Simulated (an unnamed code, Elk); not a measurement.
Files that Elk wrote for KBr, in atomic units. Computed with DFT, PBE, all-electron APW+lo, Dirac cores, scalar-relativistic bands in Elk 11.2.3 with local patches.

```
CELL_PARAMETERS angstrom
0.00000 3.29250 3.29250
3.29250 0.00000 3.29250
3.29250 3.29250 0.00000
ATOMIC_POSITIONS crystal
K 0.00000 0.00000 0.00000
Br 0.50000 0.50000 0.50000
```

The cell is COD entry 1010046, as deposited and not checked against the literature; nothing was relaxed. It is an old determination, and later ones may differ.

The runs use a Γ-centred 7×7×7 k mesh, Fermi–Dirac smearing of 0.0136 eV, R·Kmax = 8 on the mean sphere radius, lmax = 10, no spin polarisation; local orbitals for empty d or f shells were added to the species files; the unnamed code's LAPW agrees with Elk's plain run of this crystal within 0.15 eV in the gap (where the two part, Elk's levels and gaps are left out).

LINENGY.OUT

```
Species : 1 (K), atom : 1
 APW functions :
  l = 0, energy derivative = 0 :   0.1500000000    
  l = 1, energy derivative = 0 :   0.1500000000    
  l = 2, energy derivative = 0 :   0.1500000000    
  l = 3, energy derivative = 0 :   0.1500000000    
  l = 4, energy derivative = 0 :   0.1500000000    
  l = 5, energy derivative = 0 :   0.1500000000    
  l = 6, energy derivative = 0 :   0.1500000000    
  l = 7, energy derivative = 0 :   0.1500000000    
  l = 8, energy derivative = 0 :   0.1500000000    
  l = 9, energy derivative = 0 :   0.1500000000    
  l = 10, energy derivative = 0 :   0.1500000000    
 local-orbital functions :
  l.o. = 1, l = 0, energy derivative = 0 :   0.1500000000    
  l.o. = 1, l = 0, energy derivative = 1 :   0.1500000000    
  l.o. = 2, l = 1, energy derivative = 0 :   0.1500000000    
  l.o. = 2, l = 1, energy derivative = 1 :   0.1500000000    
  l.o. = 3, l = 0, energy derivative = 0 :   0.1500000000    
  l.o. = 3, l = 0, energy derivative = 0 :   -1.023763984    
  l.o. = 4, l = 1, energy derivative = 0 :   0.1500000000    
  l.o. = 4, l = 1, energy derivative = 0 :  -0.3911517305    
  l.o. = 5, l = 2, energy derivative = 0 :   0.3000000000    
  l.o. = 5, l = 2, energy derivative = 1 :   0.3000000000    
  l.o. = 6, l = 2, energy derivative = 0 :   0.3000000000    
  l.o. = 6, l = 2, energy derivative = 1 :   0.3000000000    
  l.o. = 6, l = 2, energy derivative = 2 :   0.3000000000    
Species : 2 (Br), atom : 1
 APW functions :
  l = 0, energy derivative = 0 :   0.1500000000    
  l = 1, energy derivative = 0 :   0.1500000000    
  l = 2, energy derivative = 0 :   0.1500000000    
  l = 3, energy derivative = 0 :   0.1500000000    
  l = 4, energy derivative = 0 :   0.1500000000    
  l = 5, energy derivative = 0 :   0.1500000000    
  l = 6, energy derivative = 0 :   0.1500000000    
  l = 7, energy derivative = 0 :   0.1500000000    
  l = 8, energy derivative = 0 :   0.1500000000    
  l = 9, energy derivative = 0 :   0.1500000000    
  l = 10, energy derivative = 0 :   0.1500000000    
 local-orbital functions :
  l.o. = 1, l = 0, energy derivative = 0 :   0.1500000000    
  l.o. = 1, l = 0, energy derivative = 1 :   0.1500000000    
  l.o. = 2, l = 1, energy derivative = 0 :   0.1500000000    
  l.o. = 2, l = 1, energy derivative = 1 :   0.1500000000    
  l.o. = 3, l = 2, energy derivative = 0 :   0.1500000000    
  l.o. = 3, l = 2, energy derivative = 1 :   0.1500000000    
  l.o. = 4, l = 2, energy derivative = 0 :   0.1500000000    
  l.o. = 4, l = 2, energy derivative = 0 :   -2.151849281    
  l.o. = 5, l = 0, energy derivative = 0 :   0.1500000000    
  l.o. = 5, l = 0, energy derivative = 0 :  -0.3698284356    
  l.o. = 6, l = 2, energy derivative = 0 :   0.1500000000    
  l.o. = 6, l = 2, energy derivative = 1 :   0.1500000000    
  l.o. = 6, l = 2, energy derivative = 2 :   0.1500000000
```

EVALCORE.OUT

```
Species :    1 (K), atom :    1
 n =  1, l =  0, k =  1 :   -129.1568470    
 n =  2, l =  0, k =  1 :   -12.71721101    
 n =  2, l =  1, k =  1 :   -10.09483460    
 n =  2, l =  1, k =  2 :   -9.988547751    
Species :    2 (Br), atom :    1
 n =  1, l =  0, k =  1 :   -488.9676406    
 n =  2, l =  0, k =  1 :   -63.36293814    
 n =  2, l =  1, k =  1 :   -57.02845222    
 n =  2, l =  1, k =  2 :   -55.28268556    
 n =  3, l =  0, k =  1 :   -8.446603455    
 n =  3, l =  1, k =  1 :   -6.244305282    
 n =  3, l =  1, k =  2 :   -5.993149474
```

**Question.** The reference level, the valence-band top, lies at -0.01356 Ha. How far below it, in eV, is the 2s level of the first atom?

**Answer.** 345.68 eV.

Wall-clock times with 2 atoms in the input: unnamed code, 11 s on one thread of Arm Neoverse V1. The hosts were shared, and the unnamed code was a development build.
